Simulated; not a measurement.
Space group Pm-3m (No. 221). a = 4.799 Å, b = 4.799 Å, c = 4.799 Å, α = 90.00°, β = 90.00°, γ = 90.00°
| atom | site | symmetry | x | y | z |
| --- | --- | --- | --- | --- | --- |
| Ca | 3c | 4/mm.m | 0.0000 | 0.5000 | 0.5000 |
| Pb | 1a | m-3m | 0.0000 | 0.0000 | 0.0000 |
| O | 1b | m-3m | 0.5000 | 0.5000 | 0.5000 |

Equation of state of this Ca3PbO structure (not necessarily the ground state), with shape and atoms relaxed at each volume where symmetry leaves them free. It has no gap at any of these volumes. Method: DFT PBEsol, scalar-relativistic, plane waves, PAW.

Cutoff 420 eV; k points 8×8×8 on the computed 5-atom cell (Γ-centred); Gaussian smearing, width 0.10 eV; no spin polarisation.

```json
{"V (Å³/atom)": "19.457", "E − E(largest V) (meV/atom)": "37.83", "P (GPa)": "9.61"}
{"V (Å³/atom)": "20.121", "E − E(largest V) (meV/atom)": "4.47", "P (GPa)": "6.59"}
{"V (Å³/atom)": "20.784", "E − E(largest V) (meV/atom)": "-17.38", "P (GPa)": "4.03"}
{"V (Å³/atom)": "21.447", "E − E(largest V) (meV/atom)": "-29.42", "P (GPa)": "1.85"}
{"V (Å³/atom)": "22.111", "E − E(largest V) (meV/atom)": "-33.15", "P (GPa)": "0.00"}
{"V (Å³/atom)": "22.774", "E − E(largest V) (meV/atom)": "-29.78", "P (GPa)": "-1.58"}
{"V (Å³/atom)": "23.437", "E − E(largest V) (meV/atom)": "-20.38", "P (GPa)": "-2.92"}
{"V (Å³/atom)": "24.322", "E − E(largest V) (meV/atom)": "0.00", "P (GPa)": "-4.41"}
```

**Question.** Fit a third-order Birch–Murnaghan equation to E(V).

**Answer.** V0 = 22.11 Å³/atom, B0 = 57 GPa, B0' = 4.4.

Spin-orbit coupling is left out, which matters for the bands of heavy elements.

Wall times with 5 atoms in the input, where recorded: PBEsol single point (4 runs), 5.2 to 6.7 s each; PBEsol cell relaxation, 38 s. They ran on one thread of Arm Neoverse V2. Launch command: `dft run input.yaml --threads 1 --pin off --max-ram 2560MiB --backend cpu --events-out ev --progress --plain --runs-dir out`. The times give a sense of scale, and aren't a controlled comparison. The hosts were shared with other jobs. The program was a development build.
